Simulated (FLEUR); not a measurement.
# Bi (Im-3m) in FLEUR: a series of runs, part 2 of 2

FLEUR MaX-R8.1 (later development tree). The steps go on from the part before.

## Step 5: Equation of state, LDA, 31.12 Å³/atom

inp.xml

```xml
<?xml version="1.0" encoding="UTF-8" standalone="no"?>
<fleurInput fleurInputVersion="0.39">
   <comment>
      Bi                                                                                                  
   </comment>
   <calculationSetup>
      <cutoffs Kmax="4.1" Gmax="12.7" GmaxXC="12.7" numbands="0"/>
      <scfLoop itmax="60" minDistance="0.00001" maxIterBroyd="15" imix="Anderson" alpha="0.05" precondParam="0.0" spinf="2.0" sdNocoIR="T"/>
      <coreElectrons ctail="T" frcor="F" kcrel="0" coretail_lmax="0"/>
      <xcFunctional name="vwn" relativisticCorrections="F"/>
      <magnetism jspins="1"/>
      <soc l_soc="F" theta="0.0" phi="0.0" spav="F"/>
      <expertModes spex="0" secvar="F"/>
      <geometryOptimization l_f="F" forcealpha="1.0" forcemix="BFGS" epsdisp="0.00001" epsforce="0.00001"/>
      <ldaU l_linMix="F" mixParam="0.05" spinf="1.0"/>
   </calculationSetup>
   <cell>
      <bzIntegration valenceElectrons="21.0" mode="hist" fermiSmearingEnergy="0.00183747">
         <kPointListSelection listName="default-1"/>
         <!-- k-points included here -->
         <xi:include xmlns:xi="http://www.w3.org/2001/XInclude" href="kpts.xml"> </xi:include>
      </bzIntegration>
      <!-- symmetry operations included here -->
      <xi:include xmlns:xi="http://www.w3.org/2001/XInclude" href="sym.xml"> </xi:include>
      <bulkLattice scale="1.0000000000">
         <bravaisMatrix>
            <row-1>   -3.7443610400225311     3.7443610400225311     3.7443610400225311</row-1>
            <row-2>    3.7443610400225311    -3.7443610400225311     3.7443610400225311</row-2>
            <row-3>    3.7443610400225311     3.7443610400225311    -3.7443610400225311</row-3>
         </bravaisMatrix>
      </bulkLattice>
   </cell>
   <atomSpecies>
      <species name="Bismuth (Bi)" element="Bi" atomicNumber="83">
         <mtSphere radius="2.66" gridPoints="879" logIncrement="0.015"/>
         <atomicCutoffs lmax="11" lnonsphr="8"/>
         <electronConfig flipSpins="F">
            <coreConfig>(1s1/2) (2s1/2) (2p1/2) (2p3/2) (3s1/2) (3p1/2) (3p3/2) (4s1/2) (3d3/2) (3d5/2) (4p1/2) (4p3/2) (5s1/2) (4d3/2) (4d5/2) (4f5/2) (4f7/2)</coreConfig>
            <valenceConfig>(5p1/2) (5p3/2) (6s1/2) (5d3/2) (5d5/2) (6p1/2) (6p3/2)</valenceConfig>
            <stateOccupation state="(6p1/2)" spinUp="0.500000" spinDown="0.500000"/>
            <stateOccupation state="(6p3/2)" spinUp="1.000000" spinDown="1.000000"/>
         </electronConfig>
         <energyParameters s="6" p="6" d="5" f="5"/>
         <lo type="SCLO" l="1" n="5" eDeriv="0"/>
         <lo type="SCLO" l="1" n="5" eDeriv="1"/>
         <lo type="SCLO" l="0" n="6" eDeriv="2"/>
         <lo type="SCLO" l="2" n="5" eDeriv="2"/>
         <lo type="SCLO" l="3" n="5" eDeriv="2"/>
      </species>
   </atomSpecies>
   <atomGroups>
      <atomGroup species="Bismuth (Bi)">
         <relPos label="                   1">.0000000000 .0000000000 .0000000000</relPos>
         <force calculate="T" relaxXYZ="TTT"/>
      </atomGroup>
   </atomGroups>
   <output dos="F" band="F" slice="F">
      <checks vchk="F" cdinf="F"/>
      <bandDOS minEnergy="-.5*Htr" maxEnergy="0.5*Htr" sigma="0.015" storeEVData="T"/>
      <vacuumDOS vacdos="F" integ="F" star="F" nstars="0" locx1="0.0" locy1="0.0" locx2="0.0" locy2="0.0" nstm="0" tworkf="0.0"/>
      <unfoldingBand unfoldBand="F" supercellX="1" supercellY="1" supercellZ="1"/>
      <plotting iplot="0" polar="F">
         <plot TwoD="T" vec1="  1.0  0.0  0.0" vec2="  0.0  1.0  0.0" vec3="  0.0  0.0  1.0" zero="  0.0  0.0  0.0" file="plot"/>
      </plotting>
      <chargeDensitySlicing numkpt="0" minEigenval="0.0" maxEigenval="0.0" nnne="0" pallst="F"/>
      <specialOutput eonly="F"/>
      <moessbauerParams electricFieldGradient="T" isomerShift="T" coreHyperfine="T" valenceHyperfine="T"/>
      <magneticCircularDichroism mcd="F" energyLo="-10.0" energyUp="0.0"/>
   </output>
  <!-- We include the file relax.xml here to enable relaxations (see documentation) -->
  <xi:include xmlns:xi="http://www.w3.org/2001/XInclude" href="relax.xml"> <xi:fallback/> </xi:include>
</fleurInput>
```

Started as:

```console
$ inpgen -f crystal.txt -profile fastHighL
$ # inp.xml edited to the form shown
$ fleur_MPI
```

Wall time 8.9 s (1 thread of AMD EPYC 9R14 (Zen 4), shared host); peak memory 0.09 GiB.

Results (log left out):

```
Free energy                                           : -586939.8513 eV
Band gap on the k mesh                                : none (metal or under the smearing width)
Valence electrons inside the program's atomic spheres : Bi 18.80 (radii Bi 2.66 bohr)
```

Caveat: spin-orbit coupling is left out, which moves the levels of the heavy elements.

## Step 6: Equation of state, LDA, 32.36 Å³/atom (volume scaled by 1.04)

inp.xml, as its differences from that of step 5:

```diff
@@ -24,3 +24,3 @@
       <xi:include xmlns:xi="http://www.w3.org/2001/XInclude" href="sym.xml"> </xi:include>
-      <bulkLattice scale="1.0000000000">
+      <bulkLattice scale="1.0131594038">
          <bravaisMatrix>
```

Potentials or basis: all-electron, FLAPW.

Started as:

```console
$ inpgen -f crystal.txt -profile fastHighL
$ # inp.xml edited to the form shown
$ fleur_MPI
```

It took 9.3 s on 1 thread of AMD EPYC 9R14 (Zen 4), shared host; peak memory 0.09 GiB.

Results (log left out):

```yaml
Free_energy: -586939.8188 eV
Band_gap_on_the_k_mesh: none (metal or under the smearing width)
Valence_electrons_inside_the_program's_atomic_spheres: Bi 18.78 (radii Bi 2.66 bohr)
```

Caveat: spin-orbit coupling is left out, which moves the levels of the heavy elements.

## Step 7: Equation of state, LDA, 32.98 Å³/atom (volume scaled by 1.06)

inp.xml, as its differences from that of step 6:

```diff
@@ -24,3 +24,3 @@
       <xi:include xmlns:xi="http://www.w3.org/2001/XInclude" href="sym.xml"> </xi:include>
-      <bulkLattice scale="1.0131594038">
+      <bulkLattice scale="1.0196128224">
          <bravaisMatrix>
```

Started as:

```console
$ inpgen -f crystal.txt -profile fastHighL
$ # inp.xml edited to the form shown
$ fleur_MPI
```

Run time: 9.5 s. Hardware: 1 thread of AMD EPYC 9R14 (Zen 4), shared host; peak memory 0.09 GiB.

Results (log left out):

```
Free energy                                           : -586939.7979 eV
Band gap on the k mesh                                : none (metal or under the smearing width)
Valence electrons inside the program's atomic spheres : Bi 18.77 (radii Bi 2.66 bohr)
```

Caveat: spin-orbit coupling is left out, which moves the levels of the heavy elements.

## Step 8: Equation of state, LDA

Potentials or basis: all-electron, FLAPW.

No new run: the results of the series are fitted here.

What came out:

```
Equilibrium volume : 29.37 Å³/atom (rough: see the caveat)
Bulk modulus       : 65 GPa (rough)
```

Energy against volume, from the lowest point:
| volume (Å³/atom) | energy (meV/atom) |
| --- | --- |
| 29.250 | 0.00 |
| 29.872 | 1.66 |
| 31.117 | 18.88 |
| 32.362 | 51.44 |
| 32.984 | 72.25 |

Caveat: the minimum lies near or beyond the end of the volumes run; spin-orbit coupling is left out, which moves the levels of the heavy elements.
